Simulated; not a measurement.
# CaSeO₃: field gradients at two levels of theory

Cell: a computed structure from the Materials Project (it need not be an observed phase), atoms as given.

```cif
data_CaSeO3
_symmetry_space_group_name_H-M 'Pnma'
_symmetry_Int_Tables_number 62
_cell_length_a 6.4288
_cell_length_b 8.3421
_cell_length_c 5.3883
_cell_angle_alpha 90.000
_cell_angle_beta 90.000
_cell_angle_gamma 90.000
loop_
_atom_site_label
_atom_site_type_symbol
_atom_site_symmetry_multiplicity
_atom_site_Wyckoff_symbol
_atom_site_fract_x
_atom_site_fract_y
_atom_site_fract_z
Ca Ca 4 b 0.5000 0.0000 0.0000
Se Se 4 c 0.0268 0.7500 0.0167
O9 O 4 c 0.4206 0.2500 0.2051
O10 O 8 d 0.1714 0.5921 0.1277
```

One atom of each set is listed.

First run. Method: Kohn–Sham DFT, PBE, plane waves and PAW, scalar-relativistic, 420 eV cutoff, Γ-centred 4×3×4 k-points, Fermi–Dirac smearing 0.02 eV.

```tsv
site	V_zz (10²¹ V/m²)	η
Ca	-1.36	0.47
Se	-33.7	0.08
O9	13.07	0.24
O10	12.74	0.17
```

Second run. The same atoms and settings, except that the functional is r2SCAN and the cutoff is 500 eV.

(1) Given the first result, estimate the second.

Results:

(1) 

```json
{"site": "Ca", "V_zz": "-1.42", "η": "0.47", "change of V_zz": "-0.06"}
{"site": "Se", "V_zz": "-35.8", "η": "0.07", "change of V_zz": "-2.05"}
{"site": "O9", "V_zz": "13.83", "η": "0.23", "change of V_zz": "+0.76"}
{"site": "O10", "V_zz": "13.52", "η": "0.16", "change of V_zz": "+0.78"}
```

The largest change of V_zz is on Se, from -33.7 to -35.8. In per cent, |V_zz| changes by +5 on Ca, +6 on Se, +6 on O (all sites that start above 0.5).

For the first run: The largest force is 0.5 eV/Å, so the atoms aren't at the calculated equilibrium and relaxing them would move these values.
For the second run: The largest force is 0.3 eV/Å, so the atoms aren't at the calculated equilibrium and relaxing them would move these values.

Time and hardware: of two timed runs behind this (inputs of 20 atoms), the shorter took 64 s of wall time and the longer 2 min, on one thread of Arm Neoverse V1. Launch command: `dft run input.yaml --threads 1 --pin off --max-ram 2560MiB --backend cpu --events-out ev --progress --plain --runs-dir out`. The hosts were shared, and the program was a development build.
